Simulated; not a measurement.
**AlGa3N4 — field gradients at the nuclei**

The cell is a computed structure from the Materials Project (it need not be an observed phase), atoms as given.

```cif
data_AlGa3N4
_symmetry_space_group_name_H-M 'P-43m'
_symmetry_Int_Tables_number 215
_cell_length_a 4.4717
_cell_length_b 4.4717
_cell_length_c 4.4717
_cell_angle_alpha 90.000
_cell_angle_beta 90.000
_cell_angle_gamma 90.000
loop_
_atom_site_label
_atom_site_type_symbol
_atom_site_symmetry_multiplicity
_atom_site_Wyckoff_symbol
_atom_site_fract_x
_atom_site_fract_y
_atom_site_fract_z
Al Al 1 a 0.0000 0.0000 0.0000
Ga Ga 3 c 0.5000 0.5000 0.0000
N N 4 e 0.7557 0.7557 0.2443
```

One atom of each set is listed.

Method: Kohn–Sham DFT, PBE, plane waves and PAW (field gradients read without the response of the frozen cores, which leaves them typically 4 to 6 % off), scalar-relativistic, 420 eV cutoff, Γ-centred 6×6×6 k-points, Fermi–Dirac smearing 0.02 eV.

Conventions: |V_zz| ≥ |V_yy| ≥ |V_xx|, η = (V_xx − V_yy)/V_zz, C_Q = eQV_zz/h.

27Al: I = 5/2, Q = 146.6 mb; ⁶⁹Ga: I = 3/2, Q = 171.0 mb; 14N: I = 1, Q = 20.44 mb. Nuclear quadrupole moments: year-2017 set (Pyykkö).

**Question.** Which values are expected at the nuclei?

**Answer.** 

```
site  atoms                     first shell  V_xx, V_yy, V_zz (10²¹ V/m²)     η  C_Q (MHz)
  Al      1                   4 N at 1.89 Å              0.00, 0.00, 0.00     –          0
  Ga      3                   4 N at 1.95 Å            -0.52, -0.52, 1.04  0.00       4.28
   N      4  1 Al at 1.89 Å, 3 Ga at 1.95 Å             0.82, 0.82, -1.64  0.00     -0.810
```

An axis of threefold or higher order runs through Ga and N, so V_zz lies along it and η is zero. Al sits on a cubic site, where every gradient vanishes.

At this cell the principal stresses reach 5 GPa in size with PBE, which can matter for small gradients.

Hardware: 1 thread of Intel Xeon Platinum 8375C CPU @ 2.90GHz (Ice Lake) (x86_64; 16 cores open to the job, memory cap 3.0 GiB, no GPU), a shared host with a load of 0.5 a core. Wall time 5.3 s, CPU time 5.3 s, peak memory 0.41 GiB.
